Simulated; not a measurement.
Runs of the program on Hf. It takes space group P6_3/mmc (No. 194, hexagonal). Conventional cell: a = 3.197 Å, b = 3.197 Å, c = 5.058 Å, α = 90.00°, β = 90.00°, γ = 120.00°. Around Hf (site symmetry -6m2) lie 12 Hf at 3.13 to 3.20 Å.

```tsv
task	level	cell	cutoff (eV)	pressure (GPa)
relaxation of cell and atoms	PBEsol	relaxed to 30 GPa	-	30.0
relaxation of cell and atoms	PBEsol	relaxed	-	0.0
relaxation of cell and atoms	PBEsol	relaxed to 10 GPa	-	10.0
relaxation of cell and atoms	PBEsol	relaxed to 5 GPa	-	5.0
band structure	LDA	as given	213	(a)
band structure	PBEsol	as given	213	-3.9
band structure	r2SCAN	as given	213	-0.3
relaxation of cell and atoms	PBEsol	relaxed to 20 GPa	-	20.0
```

Alike in all rows: potentials or basis all-electron LAPW, scalar-relativistic; no spin polarisation; k mesh 10 × 10 × 5; smearing fermi-dirac 0.05 eV; basis error allowed 0.001 eV/atom.

Task: Fill in the values left out.

Result: (a) -7.8.

Runs at the PBE level aren't shown here.

Run times: 8 timed runs behind this (inputs of 2 atoms) took 28 to 69 s of wall time each (median 56 s), on one thread of Arm Neoverse V1 or Arm Neoverse V2. The hosts were shared, and the program was a development build.
